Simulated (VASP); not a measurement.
# Si (P6/mmm) in VASP: further runs, part 5 of 6

VASP 6.6.1. Earlier steps stand in the parts before.

### Step 72. Equation of state, PBE, 14.23 Å³/atom

Contents of INCAR:

```
SYSTEM = Si
PREC = Accurate ; ENCUT = 280
EDIFF = 1E-6 ; ISMEAR = 0
SIGMA = 0.05 ; LREAL = .False.
LASPH = .True. ; NELM = 100
ALGO = Normal ; ISIF = 2
LWAVE = .False. ; LCHARG = .False.
GGA = PE ; ADDGRID = .False.
```

Contents of KPOINTS:

```
regular mesh
0
Gamma
  7 7 6
  0 0 0
```

Contents of POSCAR:

```
Si
1.0
    2.5940708756      0.0000000000      0.0000000000
   -1.2970354378      2.2465312775      0.0000000000
    0.0000000000      0.0000000000      2.4414400160
Si
1
Direct
    0.0000000000      0.0000000000      0.0000000000
```

Potentials or basis: VASP PAW PBE potentials, release 64 (Si).

Run with:

```sh
cat potpaw_PBE.64/Si/POTCAR > POTCAR
mpirun -np 1 vasp_std > vasp.out
```

Wall time 4 s (1 thread of Intel Xeon Platinum 8488C (Sapphire Rapids), shared host); peak memory 0.1 GiB.

The run converged, but some of its settings lie outside the range that counts as converged, so its numbers aren't taken as properties of the crystal.

Results:

- Free energy: -5.1771 eV
- Band gap on the k mesh: none (metal or under the smearing width)

Caveat: the k mesh is coarse (spacing up to 0.43 Å⁻¹), so the values aren't converged; the cutoff is under 1.25 times the usual one of these potentials, so pressure, stress and relaxed cells hold a basis-set (Pulay) error.

### Step 73. Equation of state, PBE, 15.11 Å³/atom

INCAR is that of step 72.

KPOINTS is that of step 72.

Contents of POSCAR:

```
Si
1.0
    2.6464904709      0.0000000000      0.0000000000
   -1.3232452355      2.2919279786      0.0000000000
    0.0000000000      0.0000000000      2.4907753286
Si
1
Direct
    0.0000000000      0.0000000000      0.0000000000
```

Run with:

```sh
cat potpaw_PBE.64/Si/POTCAR > POTCAR
mpirun -np 1 vasp_std > vasp.out
```

It took 4.1 s on 1 thread of Intel Xeon Platinum 8488C (Sapphire Rapids), shared host; peak memory 0.1 GiB.

The run converged, but some of its settings lie outside the range that counts as converged, so its numbers aren't taken as properties of the crystal.

What came out:

```
Free energy            : -5.1961 eV
Band gap on the k mesh : none (metal or under the smearing width)
```

Caveat: the k mesh is coarse (spacing up to 0.42 Å⁻¹), so the values aren't converged; the cutoff is under 1.25 times the usual one of these potentials, so pressure, stress and relaxed cells hold a basis-set (Pulay) error.

### Step 74. Equation of state, PBE, 14.23 Å³/atom

INCAR, as its differences from that of step 73:

```diff
@@ -1,3 +1,3 @@
 SYSTEM = Si
-PREC = Accurate ; ENCUT = 280
+PREC = Accurate ; ENCUT = 650
 EDIFF = 1E-6 ; ISMEAR = 0
```

Contents of KPOINTS:

```
regular mesh
0
Gamma
  5 5 4
  0 0 0
```

Contents of POSCAR:

```
Si
1.0
    2.5940708756      0.0000000000      0.0000000000
   -1.2970354378      2.2465312775      0.0000000000
    0.0000000000      0.0000000000      2.4414400160
Si
1
Direct
    0.0000000000      0.0000000000      0.0000000000
```

Run with:

```sh
cat potpaw_PBE.64/Si/POTCAR > POTCAR
mpirun -np 1 vasp_std > vasp.out
```

Run time: 4.8 s. Hardware: 1 thread of Intel Xeon Platinum 8488C (Sapphire Rapids), shared host; peak memory 0.12 GiB.

The run converged, but some of its settings lie outside the range that counts as converged, so its numbers aren't taken as properties of the crystal.

What came out:

```yaml
Free_energy: -4.7879 eV
Pressure: 12.5 GPa
Band_gap_on_the_k_mesh: none (metal or under the smearing width)
```

Caveat: the k mesh is coarse (spacing up to 0.64 Å⁻¹), so the values aren't converged.

### Step 75. Equation of state, PBE, 15.11 Å³/atom

INCAR is that of step 74.

KPOINTS is that of step 74.

Contents of POSCAR:

```
Si
1.0
    2.6464904709      0.0000000000      0.0000000000
   -1.3232452355      2.2919279786      0.0000000000
    0.0000000000      0.0000000000      2.4907753286
Si
1
Direct
    0.0000000000      0.0000000000      0.0000000000
```

Potentials or basis: VASP PAW PBE potentials, release 64 (Si).

Run with:

```sh
cat potpaw_PBE.64/Si/POTCAR > POTCAR
mpirun -np 1 vasp_std > vasp.out
```

It took 4.7 s on 1 thread of Intel Xeon Platinum 8488C (Sapphire Rapids), shared host; peak memory 0.12 GiB.

The run converged, but some of its settings lie outside the range that counts as converged, so its numbers aren't taken as properties of the crystal.

Results:

* Free energy: -4.8341 eV
* Pressure: 4.7 GPa
* Band gap on the k mesh: none (metal or under the smearing width)

Caveat: the k mesh is coarse (spacing up to 0.63 Å⁻¹), so the values aren't converged.

### Step 76. Equation of state, PBE, 14.23 Å³/atom

INCAR, as its differences from that of step 75:

```diff
@@ -1,3 +1,3 @@
 SYSTEM = Si
-PREC = Accurate ; ENCUT = 650
+PREC = Accurate ; ENCUT = 460
 EDIFF = 1E-6 ; ISMEAR = 0
```

Contents of KPOINTS:

```
regular mesh
0
Gamma
  6 6 5
  0 0 0
```

Contents of POSCAR:

```
Si
1.0
    2.5940708756      0.0000000000      0.0000000000
   -1.2970354378      2.2465312775      0.0000000000
    0.0000000000      0.0000000000      2.4414400160
Si
1
Direct
    0.0000000000      0.0000000000      0.0000000000
```

Run with:

```sh
cat potpaw_PBE.64/Si/POTCAR > POTCAR
mpirun -np 1 vasp_std > vasp.out
```

It took 4.3 s on 1 thread of Intel Xeon Platinum 8488C (Sapphire Rapids), shared host; peak memory 0.11 GiB.

The run converged, but some of its settings lie outside the range that counts as converged, so its numbers aren't taken as properties of the crystal.

What came out:

| Quantity | Value |
| --- | --- |
| Free energy | -4.9735 eV |
| Pressure | 8.4 GPa |
| Band gap on the k mesh | none (metal or under the smearing width) |

Caveat: the k mesh is coarse (spacing up to 0.51 Å⁻¹), so the values aren't converged.

### Step 77. Equation of state, PBE, 15.11 Å³/atom

INCAR is that of step 76.

KPOINTS is that of step 76.

Contents of POSCAR:

```
Si
1.0
    2.6464904709      0.0000000000      0.0000000000
   -1.3232452355      2.2919279786      0.0000000000
    0.0000000000      0.0000000000      2.4907753286
Si
1
Direct
    0.0000000000      0.0000000000      0.0000000000
```

Run with:

```sh
cat potpaw_PBE.64/Si/POTCAR > POTCAR
mpirun -np 1 vasp_std > vasp.out
```

Run time: 5.1 s. Hardware: 1 thread of Intel Xeon Platinum 8488C (Sapphire Rapids), shared host; peak memory 0.11 GiB.

The run converged, but some of its settings lie outside the range that counts as converged, so its numbers aren't taken as properties of the crystal.

Results:

- Free energy: -5.0000 eV
- Pressure: 1.7 GPa
- Band gap on the k mesh: none (metal or under the smearing width)

Caveat: the k mesh is coarse (spacing up to 0.50 Å⁻¹), so the values aren't converged.

### Step 78. Equation of state, PBE, 14.23 Å³/atom

INCAR, as its differences from that of step 77:

```diff
@@ -1,3 +1,3 @@
 SYSTEM = Si
-PREC = Accurate ; ENCUT = 460
+PREC = Accurate ; ENCUT = 340
 EDIFF = 1E-6 ; ISMEAR = 0
```

Contents of KPOINTS:

```
regular mesh
0
Gamma
  7 7 6
  0 0 0
```

Contents of POSCAR:

```
Si
1.0
    2.5940708756      0.0000000000      0.0000000000
   -1.2970354378      2.2465312775      0.0000000000
    0.0000000000      0.0000000000      2.4414400160
Si
1
Direct
    0.0000000000      0.0000000000      0.0000000000
```

Potentials or basis: VASP PAW PBE potentials, release 64 (Si).

Run with:

```sh
cat potpaw_PBE.64/Si/POTCAR > POTCAR
mpirun -np 1 vasp_std > vasp.out
```

Run time: 4.6 s. Hardware: 1 thread of Intel Xeon Platinum 8488C (Sapphire Rapids), shared host; peak memory 0.11 GiB.

These settings aren't checked as converged: the numbers below hold their error.

Results:

* Free energy: -5.1852 eV
* Pressure: 7.2 GPa
* Band gap on the k mesh: none (metal or under the smearing width)

Caveat: the k mesh is coarse (spacing up to 0.43 Å⁻¹), so the values aren't converged.

### Step 79. Equation of state, PBE, 15.11 Å³/atom

INCAR is that of step 78.

KPOINTS is that of step 78.

Contents of POSCAR:

```
Si
1.0
    2.6464904709      0.0000000000      0.0000000000
   -1.3232452355      2.2919279786      0.0000000000
    0.0000000000      0.0000000000      2.4907753286
Si
1
Direct
    0.0000000000      0.0000000000      0.0000000000
```

Run with:

```sh
cat potpaw_PBE.64/Si/POTCAR > POTCAR
mpirun -np 1 vasp_std > vasp.out
```

Run time: 4.2 s. Hardware: 1 thread of Intel Xeon Platinum 8488C (Sapphire Rapids), shared host; peak memory 0.1 GiB.

The run converged, but some of its settings lie outside the range that counts as converged, so its numbers aren't taken as properties of the crystal.

Results:

```
Free energy            : -5.2036 eV
Pressure               : -0.5 GPa
Band gap on the k mesh : none (metal or under the smearing width)
```

Caveat: the k mesh is coarse (spacing up to 0.42 Å⁻¹), so the values aren't converged.

### Step 80. Equation of state, PBE, 14.23 Å³/atom

INCAR, as its differences from that of step 79:

```diff
@@ -1,3 +1,3 @@
 SYSTEM = Si
-PREC = Accurate ; ENCUT = 340
+PREC = Accurate ; ENCUT = 520
 EDIFF = 1E-6 ; ISMEAR = 0
```

Contents of KPOINTS:

```
regular mesh
0
Gamma
  6 6 5
  0 0 0
```

Contents of POSCAR:

```
Si
1.0
    2.5940708756      0.0000000000      0.0000000000
   -1.2970354378      2.2465312775      0.0000000000
    0.0000000000      0.0000000000      2.4414400160
Si
1
Direct
    0.0000000000      0.0000000000      0.0000000000
```

Run with:

```sh
cat potpaw_PBE.64/Si/POTCAR > POTCAR
mpirun -np 1 vasp_std > vasp.out
```

Run time: 4.9 s. Hardware: 1 thread of Intel Xeon Platinum 8488C (Sapphire Rapids), shared host; peak memory 0.11 GiB.

The run converged, but some of its settings lie outside the range that counts as converged, so its numbers aren't taken as properties of the crystal.

Results:

```yaml
Free_energy: -4.9736 eV
Pressure: 8.4 GPa
Band_gap_on_the_k_mesh: none (metal or under the smearing width)
```

Caveat: the k mesh is coarse (spacing up to 0.51 Å⁻¹), so the values aren't converged.

### Step 81. Equation of state, PBE, 15.11 Å³/atom

INCAR is that of step 80.

KPOINTS is that of step 80.

Contents of POSCAR:

```
Si
1.0
    2.6464904709      0.0000000000      0.0000000000
   -1.3232452355      2.2919279786      0.0000000000
    0.0000000000      0.0000000000      2.4907753286
Si
1
Direct
    0.0000000000      0.0000000000      0.0000000000
```

Potentials or basis: VASP PAW PBE potentials, release 64 (Si).

Run with:

```sh
cat potpaw_PBE.64/Si/POTCAR > POTCAR
mpirun -np 1 vasp_std > vasp.out
```

It took 5.2 s on 1 thread of Intel Xeon Platinum 8488C (Sapphire Rapids), shared host; peak memory 0.11 GiB.

The run converged, but some of its settings lie outside the range that counts as converged, so its numbers aren't taken as properties of the crystal.

Results:

* Free energy: -5.0000 eV
* Pressure: 1.7 GPa
* Band gap on the k mesh: none (metal or under the smearing width)

Caveat: the k mesh is coarse (spacing up to 0.50 Å⁻¹), so the values aren't converged.

### Step 82. Equation of state, PBE, 14.23 Å³/atom

INCAR, as its differences from that of step 81:

```diff
@@ -1,3 +1,3 @@
 SYSTEM = Si
-PREC = Accurate ; ENCUT = 520
+PREC = Accurate ; ENCUT = 900
 EDIFF = 1E-6 ; ISMEAR = 0
```

Contents of KPOINTS:

```
regular mesh
0
Gamma
  5 5 4
  0 0 0
```

Contents of POSCAR:

```
Si
1.0
    2.5940708756      0.0000000000      0.0000000000
   -1.2970354378      2.2465312775      0.0000000000
    0.0000000000      0.0000000000      2.4414400160
Si
1
Direct
    0.0000000000      0.0000000000      0.0000000000
```

Run with:

```sh
cat potpaw_PBE.64/Si/POTCAR > POTCAR
mpirun -np 1 vasp_std > vasp.out
```

Wall time 5.6 s (1 thread of Intel Xeon Platinum 8488C (Sapphire Rapids), shared host); peak memory 0.14 GiB.

The run converged, but some of its settings lie outside the range that counts as converged, so its numbers aren't taken as properties of the crystal.

Results:

| Quantity | Value |
| --- | --- |
| Free energy | -4.7878 eV |
| Pressure | 12.5 GPa |
| Band gap on the k mesh | none (metal or under the smearing width) |

Caveat: the k mesh is coarse (spacing up to 0.64 Å⁻¹), so the values aren't converged.

### Step 83. Equation of state, PBE, 15.11 Å³/atom

INCAR is that of step 82.

KPOINTS is that of step 82.

Contents of POSCAR:

```
Si
1.0
    2.6464904709      0.0000000000      0.0000000000
   -1.3232452355      2.2919279786      0.0000000000
    0.0000000000      0.0000000000      2.4907753286
Si
1
Direct
    0.0000000000      0.0000000000      0.0000000000
```

Run with:

```sh
cat potpaw_PBE.64/Si/POTCAR > POTCAR
mpirun -np 1 vasp_std > vasp.out
```

Run time: 6.1 s. Hardware: 1 thread of Intel Xeon Platinum 8488C (Sapphire Rapids), shared host; peak memory 0.14 GiB.

The run converged, but some of its settings lie outside the range that counts as converged, so its numbers aren't taken as properties of the crystal.

What came out:

| Item | Value |
| --- | --- |
| Free energy | -4.8341 eV |
| Pressure | 4.7 GPa |
| Band gap on the k mesh | none (metal or under the smearing width) |

Caveat: the k mesh is coarse (spacing up to 0.63 Å⁻¹), so the values aren't converged.

### Step 84. Equation of state, PBE, 14.23 Å³/atom

INCAR, as its differences from that of step 83:

```diff
@@ -1,3 +1,3 @@
 SYSTEM = Si
-PREC = Accurate ; ENCUT = 900
+PREC = Accurate ; ENCUT = 460
 EDIFF = 1E-6 ; ISMEAR = 0
```

Contents of KPOINTS:

```
regular mesh
0
Gamma
  7 7 6
  0 0 0
```

Contents of POSCAR:

```
Si
1.0
    2.5940708756      0.0000000000      0.0000000000
   -1.2970354378      2.2465312775      0.0000000000
    0.0000000000      0.0000000000      2.4414400160
Si
1
Direct
    0.0000000000      0.0000000000      0.0000000000
```

Potentials or basis: VASP PAW PBE potentials, release 64 (Si).

Run with:

```sh
cat potpaw_PBE.64/Si/POTCAR > POTCAR
mpirun -np 1 vasp_std > vasp.out
```

Run time: 5.5 s. Hardware: 1 thread of Intel Xeon Platinum 8488C (Sapphire Rapids), shared host; peak memory 0.11 GiB.

These settings aren't checked as converged: the numbers below hold their error.

Results:

- Free energy: -5.1876 eV
- Pressure: 7.3 GPa
- Band gap on the k mesh: none (metal or under the smearing width)

Caveat: the k mesh is coarse (spacing up to 0.43 Å⁻¹), so the values aren't converged.

### Step 85. Equation of state, PBE, 15.11 Å³/atom

INCAR is that of step 84.

KPOINTS is that of step 84.

Contents of POSCAR:

```
Si
1.0
    2.6464904709      0.0000000000      0.0000000000
   -1.3232452355      2.2919279786      0.0000000000
    0.0000000000      0.0000000000      2.4907753286
Si
1
Direct
    0.0000000000      0.0000000000      0.0000000000
```

Run with:

```sh
cat potpaw_PBE.64/Si/POTCAR > POTCAR
mpirun -np 1 vasp_std > vasp.out
```

Wall time 5.7 s (1 thread of Intel Xeon Platinum 8488C (Sapphire Rapids), shared host); peak memory 0.11 GiB.

The run converged, but some of its settings lie outside the range that counts as converged, so its numbers aren't taken as properties of the crystal.

What came out:

```
Free energy            : -5.2055 eV
Pressure               : -0.4 GPa
Band gap on the k mesh : none (metal or under the smearing width)
```

Caveat: the k mesh is coarse (spacing up to 0.42 Å⁻¹), so the values aren't converged.

### Step 86. Equation of state, PBE, 14.23 Å³/atom

INCAR, as its differences from that of step 85:

```diff
@@ -2,3 +2,3 @@
 PREC = Accurate ; ENCUT = 460
-EDIFF = 1E-6 ; ISMEAR = 0
+EDIFF = 1E-6 ; ISMEAR = -5
 SIGMA = 0.05 ; LREAL = .False.
```

KPOINTS is that of step 85.

Contents of POSCAR:

```
Si
1.0
    2.5940708756      0.0000000000      0.0000000000
   -1.2970354378      2.2465312775      0.0000000000
    0.0000000000      0.0000000000      2.4414400160
Si
1
Direct
    0.0000000000      0.0000000000      0.0000000000
```

Run with:

```sh
cat potpaw_PBE.64/Si/POTCAR > POTCAR
mpirun -np 1 vasp_std > vasp.out
```

Run time: 5.2 s. Hardware: 1 thread of Intel Xeon Platinum 8488C (Sapphire Rapids), shared host; peak memory 0.11 GiB.

The run converged, but some of its settings lie outside the range that counts as converged, so its numbers aren't taken as properties of the crystal.

Results:

```yaml
Free_energy: -5.1417 eV
Pressure: 6.1 GPa
Band_gap_on_the_k_mesh: none (metal or under the smearing width)
```

Caveat: the k mesh is coarse (spacing up to 0.43 Å⁻¹), so the values aren't converged; tetrahedron occupations give inexact forces and stress in metals.

### Step 87. Equation of state, PBE, 15.11 Å³/atom

INCAR is that of step 86.

KPOINTS is that of step 86.

Contents of POSCAR:

```
Si
1.0
    2.6464904709      0.0000000000      0.0000000000
   -1.3232452355      2.2919279786      0.0000000000
    0.0000000000      0.0000000000      2.4907753286
Si
1
Direct
    0.0000000000      0.0000000000      0.0000000000
```

Potentials or basis: VASP PAW PBE potentials, release 64 (Si).

Run with:

```sh
cat potpaw_PBE.64/Si/POTCAR > POTCAR
mpirun -np 1 vasp_std > vasp.out
```

Run time: 5.7 s. Hardware: 1 thread of Intel Xeon Platinum 8488C (Sapphire Rapids), shared host; peak memory 0.11 GiB.

The run converged, but some of its settings lie outside the range that counts as converged, so its numbers aren't taken as properties of the crystal.

Results:

- Free energy: -5.1572 eV
- Pressure: -1.1 GPa
- Band gap on the k mesh: none (metal or under the smearing width)

Caveat: the k mesh is coarse (spacing up to 0.42 Å⁻¹), so the values aren't converged; tetrahedron occupations give inexact forces and stress in metals.

### Step 88. Equation of state, PBE, 14.23 Å³/atom

Contents of INCAR:

```
SYSTEM = Si
PREC = Accurate ; ENCUT = 520
EDIFF = 1E-6 ; ISMEAR = 0
SIGMA = 0.05 ; LREAL = .False.
LASPH = .True. ; NELM = 100
ALGO = Normal ; ISIF = 2
LWAVE = .False. ; LCHARG = .False.
GGA = PE ; ADDGRID = .False.
```

KPOINTS is that of step 87.

Contents of POSCAR:

```
Si
1.0
    2.5940708756      0.0000000000      0.0000000000
   -1.2970354378      2.2465312775      0.0000000000
    0.0000000000      0.0000000000      2.4414400160
Si
1
Direct
    0.0000000000      0.0000000000      0.0000000000
```

Run with:

```sh
cat potpaw_PBE.64/Si/POTCAR > POTCAR
mpirun -np 1 vasp_std > vasp.out
```

It took 5.5 s on 1 thread of Intel Xeon Platinum 8488C (Sapphire Rapids), shared host; peak memory 0.11 GiB.

The run converged, but some of its settings lie outside the range that counts as converged, so its numbers aren't taken as properties of the crystal.

What came out:

```yaml
Free_energy: -5.1876 eV
Pressure: 7.3 GPa
Band_gap_on_the_k_mesh: none (metal or under the smearing width)
```

Caveat: the k mesh is coarse (spacing up to 0.43 Å⁻¹), so the values aren't converged.

### Step 89. Equation of state, PBE, 15.11 Å³/atom

INCAR is that of step 88.

KPOINTS is that of step 88.

Contents of POSCAR:

```
Si
1.0
    2.6464904709      0.0000000000      0.0000000000
   -1.3232452355      2.2919279786      0.0000000000
    0.0000000000      0.0000000000      2.4907753286
Si
1
Direct
    0.0000000000      0.0000000000      0.0000000000
```

Run with:

```sh
cat potpaw_PBE.64/Si/POTCAR > POTCAR
mpirun -np 1 vasp_std > vasp.out
```

Wall time 5.6 s (1 thread of Intel Xeon Platinum 8488C (Sapphire Rapids), shared host); peak memory 0.11 GiB.

These settings aren't checked as converged: the numbers below hold their error.

What came out:

| Item | Value |
| --- | --- |
| Free energy | -5.2055 eV |
| Pressure | -0.4 GPa |
| Band gap on the k mesh | none (metal or under the smearing width) |

Caveat: the k mesh is coarse (spacing up to 0.42 Å⁻¹), so the values aren't converged.

### Step 90. Equation of state, PBE, 14.23 Å³/atom

INCAR, as its differences from that of step 89:

```diff
@@ -1,3 +1,3 @@
 SYSTEM = Si
-PREC = Accurate ; ENCUT = 520
+PREC = Low ; ENCUT = 520
 EDIFF = 1E-6 ; ISMEAR = 0
```

KPOINTS is that of step 89.

Contents of POSCAR:

```
Si
1.0
    2.5940708756      0.0000000000      0.0000000000
   -1.2970354378      2.2465312775      0.0000000000
    0.0000000000      0.0000000000      2.4414400160
Si
1
Direct
    0.0000000000      0.0000000000      0.0000000000
```

Potentials or basis: VASP PAW PBE potentials, release 64 (Si).

Run with:

```sh
cat potpaw_PBE.64/Si/POTCAR > POTCAR
mpirun -np 1 vasp_std > vasp.out
```

Wall time 5.3 s (1 thread of Intel Xeon Platinum 8488C (Sapphire Rapids), shared host); peak memory 0.09 GiB.

The run converged, but some of its settings lie outside the range that counts as converged, so its numbers aren't taken as properties of the crystal.

What came out:

| Quantity | Value |
| --- | --- |
| Free energy | -5.1875 eV |
| Pressure | 7.3 GPa |
| Band gap on the k mesh | none (metal or under the smearing width) |

Caveat: the k mesh is coarse (spacing up to 0.43 Å⁻¹), so the values aren't converged.

### Step 91. Equation of state, PBE, 15.11 Å³/atom

INCAR is that of step 90.

KPOINTS is that of step 90.

Contents of POSCAR:

```
Si
1.0
    2.6464904709      0.0000000000      0.0000000000
   -1.3232452355      2.2919279786      0.0000000000
    0.0000000000      0.0000000000      2.4907753286
Si
1
Direct
    0.0000000000      0.0000000000      0.0000000000
```

Run with:

```sh
cat potpaw_PBE.64/Si/POTCAR > POTCAR
mpirun -np 1 vasp_std > vasp.out
```

It took 5.2 s on 1 thread of Intel Xeon Platinum 8488C (Sapphire Rapids), shared host; peak memory 0.09 GiB.

The run converged, but some of its settings lie outside the range that counts as converged, so its numbers aren't taken as properties of the crystal.

Results:

* Free energy: -5.2056 eV
* Pressure: -0.4 GPa
* Band gap on the k mesh: none (metal or under the smearing width)

Caveat: the k mesh is coarse (spacing up to 0.42 Å⁻¹), so the values aren't converged.

(Continued in part 6 of 6.)
